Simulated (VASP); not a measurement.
## LuC2 under changes of volume

One of the cells (13.095 Å³/atom); the others are scaled copies at fixed shape and fractional positions:

```
Lu C
1.0
    -1.79476    1.79476    3.04901
     1.79476   -1.79476    3.04901
     1.79476    1.79476   -3.04901
Lu C
1 2
Direct
  0.00000 0.00000 0.00000
  0.39206 0.39206 0.00000
  0.60794 0.60794 0.00000
```

The cell comes from a database or a generator and needn't be the stable form of this composition.

```yaml
Program: VASP 6.6.1
Functional: PBE
Potentials_or_basis: VASP PAW PBE potentials, release 64 (Lu, C)
Cutoff: 520 eV
k_mesh: 10 × 10 × 10
Occupations: fermi-dirac, width 0.05 eV
Spin: no spin polarisation
```

```tsv
volume (Å³/atom)	energy over the lowest point (meV/atom)	pressure (GPa)	largest force (eV/Å)
12.068	?	?	?
12.325	11.27	7.6	0.858
12.582	2.04	3.9	0.416
13.095	0.00	-2.5	0.384
13.352	6.19	-5.3	0.746
13.609	16.61	-7.8	1.086
```

Task: What does the run at 12.068 Å³/atom give?

Result: Energy over the lowest point 26.75 meV/atom; pressure 11.7 GPa; largest force 1.332 eV/Å.

Worked out: A Birch-Murnaghan fit of order 3 (a polynomial in V^(-2/3)) to the other rows has its minimum at 12.89 Å³/atom with B0 = V·E''(V) = 157 GPa and B' = 3.9 at fixed shape and positions, which overstates the stiffness. It gives 26.73 meV/atom at 12.068 Å³/atom, against the run's 26.75, and -dE/dV = 11.7 GPa, against 11.7.

Energies are extrapolated to zero smearing.

Caveats: forces of over 1 eV/Å show positions far from the minimum, so gaps and moduli don't describe the material at rest (some runs).

Time and hardware: 6 timed runs behind this (PBE equation of state; inputs of 3 atoms) took 1.8 to 2.6 min of wall time each (median 2 min), on one MPI rank of Intel Xeon Platinum 8488C (Sapphire Rapids). Launch command: `mpirun -np 1 vasp_std > vasp.out`. The hosts were shared, so the times are rough.
